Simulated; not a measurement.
**Stress against strain in KTaO3**

```
CELL_PARAMETERS angstrom
3.98830 0.00000 0.00000
0.00000 3.98830 0.00000
0.00000 0.00000 3.98830
ATOMIC_POSITIONS crystal
K 0.50000 0.50000 0.50000
Ta 0.00000 0.00000 0.00000
O 0.50000 0.00000 0.00000
O 0.00000 0.50000 0.00000
O 0.00000 0.00000 0.50000
```

Atoms are numbered in the order listed.

The cell comes from COD entry 2102087, which wasn't checked; take it as a given geometry.

No spin–orbit coupling, which matters for the heavy atoms here.

Theory: DFT, PBE, all-electron LAPW, scalar-relativistic.

Numerical set-up: a Γ-centred 5×5×5 k mesh, Fermi–Dirac smearing of 0.01 eV, basis error target 0.5 meV/atom, no spin polarisation.

The strain is applied along the Cartesian axes of the cell as listed (the other components stay zero). Fractional coordinates are held (clamped ions).

σ is the change of stress from the unstrained cell, whose pressure is 5.49 GPa (positive in compression); in σ tension is positive, so slopes are stress–strain coefficients at that pressure.

Only quantities that a quadratic follows smoothly over the whole series are listed; rougher ones are left out.

```csv
εzz,σzz (GPa),σxx (GPa)
-0.0300,-16.28,-2.73
-0.0200,-10.29,-1.78
0.0000,0.00,0.00
0.0100,4.39,0.83
0.0200,8.34,1.62
0.0300,11.88,2.37
```

Fit the series and read off the stiffness at zero strain.

Least-squares fits y = p0 + p1 x + p2 x² to the rows give σzz (GPa): p1 = 468, p2 = -2400; σxx (GPa): p1 = 85, p2 = -200. So C11 = 468 GPa and C12 = 85 GPa, which gives B = (C11 + 2 C12)/3 = 213 GPa.

One run, at εzz = -0.0100, is withheld. Predict its row.

The fits give -4.94, -0.87; the run gave -4.88, -0.87.

Run times: 7 timed runs behind this (inputs of 5 atoms) took 24 to 55 s of wall time each (median 31 s), on 2 threads of Arm Neoverse V1 or Intel Xeon Platinum 8488C (Sapphire Rapids). Launch command: `dft run input.yaml --threads 2 --pin off --max-ram 6144MiB --backend cpu --events-out ev --progress --plain --runs-dir out`. The hosts were shared, so the times are rough. The program was a development build.
